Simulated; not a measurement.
# Which functional gave which column?

MoS₂ in space group P6_3/mmc was relaxed by PAW and its harmonic phonons by finite displacements (no LO-TO term; negative means unstable) computed by all-electron LAPW, scalar-relativistic, once under each of LDA, PBEsol, r²SCAN.

```json
{"quantity": "volume (Å³/atom)", "A": "17.92", "B": "18.99", "C": "16.99"}
{"quantity": "cell", "A": "a = 3.141, c = 12.581 Å", "B": "a = 3.184, c = 12.974 Å", "C": "a = 3.122, c = 12.075 Å"}
{"quantity": "highest mode", "A": "470 cm⁻¹", "B": "470 cm⁻¹", "C": "475 cm⁻¹"}
{"quantity": "lowest optical at Γ", "A": "25.2 cm⁻¹", "B": "21.1 cm⁻¹", "C": "35.3 cm⁻¹"}
```

Question: Which column belongs to which functional?

Answer: A is PBEsol, B is r²SCAN, C is LDA. The volumes rise from LDA over PBEsol to r²SCAN here. LDA's overbinding makes it the smallest as a rule; the order of the other two is common but has exceptions.

Settings: (A) k mesh 8×8×2, fixed occupations, basis error target 1 meV/atom. (B) k mesh 6×6×2, fixed occupations, basis error target 0.5 meV/atom. (C) k mesh 8×8×2, fixed occupations, basis error target 1 meV/atom.

Keep in mind: no dispersion correction, so the spacing and stiffness between layers or molecules are poor; zone-boundary modes aren't tested.

Wall-clock times, where recorded: PBEsol phonon run, 3.6 min on 2 threads of Intel Xeon Platinum 8488C (Sapphire Rapids); r2SCAN phonon run, 4.4 min on 2 threads of Arm Neoverse V2; LDA phonon run, 6.5 min on 2 threads of Arm Neoverse V1. Each time covers all that its run computed. The hosts were shared with other jobs. The program was a development build.
